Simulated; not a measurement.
MnTlCl3 (Pm-3m)

Computed with DFT PBE, scalar-relativistic, plane waves, PAW.

Cutoff 420 eV; k points 6×6×6 on the computed 5-atom cell (Γ-centred); Gaussian smearing, width 0.02 eV; collinear spin from starting moments 4.83 0 0 0 0 μB.

The structure is relaxed at this level of theory with its symmetry kept. Whether it is the stable form of this composition wasn't checked.

The structure is cubic, space group Pm-3m (No. 221). The conventional cell has a = 5.069 Å, b = 5.069 Å, c = 5.069 Å, α = 90.00°, β = 90.00°, γ = 90.00°. Mn (site symmetry m-3m) is surrounded by 6 Cl at 2.53 Å. Tl (site symmetry m-3m) has 12 Cl at 3.58 Å as nearest neighbours. Cl (site symmetry 4/mmm) has 2 Mn at 2.53 Å as nearest neighbours.

| Quantity | Value |
| --- | --- |
| Volume per atom | 26.05 Å³ |
| Formation energy from the elements' standard states (uncorrected) | -1.073 eV/atom |
| Kohn–Sham band gap | 1.14 eV, indirect from R to Γ |
| Löwdin character of the top 1 eV of the valence band | Mn 3d 51 %, Cl 3p 46 % |
| Löwdin character of the lowest 1 eV of the conduction band | Mn 3d 91 % (semilocal functionals without a Hubbard U place empty 3d levels too low) |
| Electron masses at the edge by Cartesian direction of the standard setting (m_e; degenerate bands sorted by energy; no spin-orbit coupling) | x: over 30, 0.96, 0.96; y: over 30, 0.96, 0.96; z: over 30, 0.96, 0.96 |
| Hole masses at the edge by Cartesian direction of the standard setting (m_e; degenerate bands sorted by energy; no spin-orbit coupling) | x: over 30, 0.29; y: over 30, 0.29; z: over 30, 0.29 |
| Bulk modulus | 34 GPa |
| Its pressure derivative | 4.6 |
| Electronic dielectric constant xx, yy, zz of the standard setting (independent particles) | 4.5, 4.5, 4.5 |
| Bader charges (e) | Mn (1 in the cell) 1.37, Tl (1 in the cell) 0.80, Cl (3 in the cell) -0.72 |
| Total moment | 5.00 μB per cell |
| Site moments (μB; atoms counted from 1 over the whole cell) | Mn (atom 1) 4.39, Cl (atom 3) 0.07, Cl (atom 4) 0.07, Cl (atom 5) 0.07 |

Spin-orbit coupling is left out, which matters for the bands of heavy elements.

Only this magnetic start was tried.

Symmetry holds off the tilts and polar distortions that many cubic perovskites undergo.

Time and hardware: 14 of the runs behind this (inputs of 2 to 29 atoms) took 5.9 s to 2.3 min of wall time each (median 16 s), on 1 to 10 threads of Arm Neoverse V2 or Intel Xeon Platinum 8259CL (Skylake/Cascade Lake), where recorded. Among them: PBE single point (7 runs), 15 to 16 s each on one thread; PBE cell relaxation, 28 s on one thread. Launch command of the longest: `dft run input.yaml --threads 1 --pin off --max-ram 2560MiB --backend cpu --events-out ev --progress --plain --runs-dir out`. This isn't a like-for-like benchmark. Some hosts were shared, and the program was a development build.
